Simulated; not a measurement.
Runs of the program on CuO (Tenorite). Symmetry: Cc, No. 9, monoclinic system. Conventional cell: a = 4.689 Å, b = 3.427 Å, c = 5.132 Å, α = 90.00°, β = 99.65°, γ = 90.00°. Cu (site symmetry 1) has 4 O at 1.91 to 2.02 Å as nearest neighbours. O (site symmetry 1) has 4 Cu at 1.91 to 2.02 Å as nearest neighbours.

```csv
level,U,gap on the mesh (eV),pressure (GPa),largest force (eV/Å)
PBEsol+U,Cu d U = 8 eV,none,(c),0.83
PBEsol+U,Cu d U = 4 eV,none,-0.8,0.78
PBEsol,-,none,(b),0.76
PBEsol+U,Cu d U = 2 eV,none,(a),0.76
PBEsol+U,Cu d U = 6 eV,none,0.4,0.81
```

Alike in all rows: task density of states; potentials or basis all-electron LAPW, scalar-relativistic; no spin polarisation; cell as given; k mesh 10 × 10 × 5; cutoff (eV) 426; smearing fermi-dirac 0.05 eV; basis error allowed 0.002 eV/atom.

Question: Estimate the missing entries.

Answer: (a) -1.9; (b) -2.7; (c) 1.8.

Caveats: the run has no spin polarisation; U is the effective U less J, on atomic orbitals that reach past the spheres (some runs); U without spin polarisation on a metal has little footing (some runs); semilocal functionals often make such compounds metallic where correlation or magnetic order opens a gap, which also shifts bond lengths (some runs).

A gap of «none» marks a metal or a gap under the smearing width.

Timing: 5 timed runs behind this (inputs of 4 atoms) needed 61 to 81 s of wall time each (median 75 s), on 2 threads of AMD EPYC 7R13 (Zen 3). Launch command: `dft run input.yaml --threads 2 --pin off --max-ram 8192MiB --backend cpu --events-out ev --progress --plain --runs-dir out`. The hosts were shared, so the times are rough. The program was a development build.
